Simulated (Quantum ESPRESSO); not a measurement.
## SrC2 in Quantum ESPRESSO: the effect of functional

SrC2:

```
Sr C
1.0
    -2.05715    2.05715    3.38300
     2.05715   -2.05715    3.38300
     2.05715    2.05715   -3.38300
Sr C
1 2
Direct
  0.00000 0.00000 0.00000
  0.58800 0.58800 0.00000
  0.41200 0.41200 0.00000
```

Alike in all runs:

| Property | Result |
| --- | --- |
| Program | Quantum ESPRESSO 7.5 |
| Task | dielectric tensor |
| Cutoff | 612 eV |
| Density cutoff | 4898 eV |
| k mesh | 6 × 6 × 6, shifted |
| Occupations | fermi-dirac, width 0.05 eV |
| Spin | no spin polarisation |

| functional | potentials or basis | pressure (GPa) | largest force (eV/Å) | dielectric constant (mean) |
| --- | --- | --- | --- | --- |
| LDA | GBRV 1.5 LDA | ? | ? | ? |
| PBE | GBRV 1.5 PBE | 7.5 | 7.02 | 3.38 |
| PBEsol | GBRV 1.5 PBEsol | 5.5 | 7.14 | 3.44 |
| WC | GBRV 1.5 PBE | 5.7 | 7.23 | 3.45 |
| BLYP | GBRV 1.5 PBE | 8.8 | 6.43 | 3.32 |
| AM05 | GBRV 1.5 PBE | 6.8 | 7.47 | 3.42 |

**Question.** What does the run with functional LDA give?

**Answer.** Pressure 2.8 GPa; largest force 6.36 eV/Å; dielectric constant 3.46 mean.

Caveats: the cell is more than 3 GPa from zero pressure, which shifts response properties (some runs); forces of over 1 eV/Å show positions far from the minimum, so gaps and moduli don't describe the material at rest (some runs); the potentials were made for another functional, which shifts forces and pressure (some runs).

Time and hardware: 6 timed runs behind this (inputs of 3 atoms) needed 5.8 to 6.5 min of wall time each (median 6 min), on one thread of Intel Xeon at 2.5 GHz (Skylake/Cascade Lake). The hosts were shared, so the times are rough.
